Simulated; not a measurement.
**LuCuS₂: constrained-RPA interactions, r2SCAN (computed with an electronic-structure code, plane waves, PAW)**

Command:

```bash
dft run input.yaml --threads 4 --pin off --max-ram 6144MiB --backend cpu --events-out ev --progress --plain --runs-dir out
```

The input:

```yaml
crystal:
  lattice:
    - [3.8349147308, 0.0, 0.0]
    - [-1.9174573654, 3.3211335782, 0.0]
    - [0.0, 0.0, 6.0501179548]
  atoms:
    - { symbol: Cu, position: [0.6666666667, 0.3333333333, 0.3949889422] }
    - { symbol: Lu, position: [0.3333333333, 0.6666666667, 0.0038374346] }
    - { symbol: S, position: [0.6666666667, 0.3333333333, 0.7721563582] }
    - { symbol: S, position: [0.0, 0.0, 0.272017265] }
basis:
  ecutwfc: 500
  ecutrho_ratio: 4
kpoints:
  mp_grid: { grid: [4, 4, 2] }
hamiltonian:
  xc: r2scan
scf:
  occupations: { method: gaussian, width: 0.05 }
  n_extra_bands: 26
output:
  eigenvalues: true
  crpa:
    accuracy: medium
    n_empty_bands: 139
    ecut_chi: 100.0
    kmesh: [4, 4, 2]
    target_bands: [v5, v1]
    projections: [{ species: Cu, l: d }]
```

**Question.** What does this run give?

**Answer.** Cu d shell on atom 1, d model (bands v5 to v1 left out of the screening): static Kanamori U = 3.15 eV, U′ = 2.32 eV, J = 0.39 eV, bare V = 16.5 eV, Slater means F0 = 2.48 eV and J = 0.56 eV.

Output (shortened):

```
Lu: projections on atomic orbitals take those of the free atom [Kr 4d10] 4f14 5s2 5p6 5d1 6s2, of charge +0.00 (hamiltonian.pseudopotentials.projection_atoms); the dataset's partial waves leave at most 5.1e-5 of an orbital's norm unspanned inside its sphere
scf.n_extra_bands = 26 over 28 filled bands (N_el = 56.0): the run solves 54 bands
Engine: dft, aarch64-unknown-linux-gnu
Crystal: 4 atoms, lattice volume = 77.056 Å³
Basis set: ecut = 500 eV, 1925 PW (Γ), exchange–correlation on 120×120×180 points (64 copies of the dense FFT grid, shifted against one another)
Bands: 54, of which v1, the nominal top of the filled ones, is band 28 counted from 1 (27 counted from 0)
Symmetry: 6 space group operations
[…]
SCF converged after 9 iterations
Free energy (F): -23192.779002 eV
Harris-Foulkes:  -23192.779002 eV  (|F-HF|=4.60e-9)
Internal energy: -23192.779002 eV  (E = F + TS)
E sigma→0 (E₀):  -23192.779002 eV
Fermi energy:    11.510927 eV
--- cRPA (band scheme, projected local orbitals): target bands 24..28 (1-based), 5 Wannier function(s), 4×4×2 mesh, 167 bands' worth read of 172 solved, ecut_chi 100.0 eV, v(q+G=0) probe_charge, pair densities all_electron ---
  bands read: the sum over 167 bands ends inside a degenerate multiplet in 1 slot, whose members it reads at an even weight; the widest, k=0: bands 167 to 168 (counted from 1) at 1/2 each
  χ-basis size per q: N_G = 170..183
  window electrons = 10.0000, filled by tetrahedron_uncorrected; constrained ε̄⁻¹(q = 0, 0) head = 0.120406; min gauge Gram eig = 0.3103
  Kanamori averages over each shell's own Wannier functions (sites counted from 0, functions from 1):
    Site 0, 3D, 5 of 5 d orbitals (Wannier functions 1, 2, 3, 4, 5; wannier90's mr 1, 2, 3, 4, 5):
      screened: U = 3.1546 eV, U' = 2.3151 eV, J = 0.3929 eV
      screened d-shell averages: U_bar = F0 = 2.4830 eV, J_bar = 0.5608 eV
      screened, to within: U = 4.5e-3 eV, U' = 4.5e-3 eV, J = 5.6e-4 eV
      screened d-shell averages, to within: U_bar = 3.6e-3 eV, J_bar = 8.0e-4 eV
      bare: V = 16.5432 eV, V' = 15.3828 eV, J = 0.5032 eV
      bare d-shell averages: V_bar = F0 = 15.6149 eV, J_bar = 0.7352 eV
```

Time: 4.7 min on 4 threads of Arm Neoverse V1, with other jobs on the host, peak memory 1.1 GiB.

Caveats: coarse k-point mesh; it rests on a state without spin or U; projected orbitals fit the window loosely; spin–orbit coupling is left out; the structure was taken from the Materials Project database, whose cells are computed, and wasn't matched to a measured crystal.
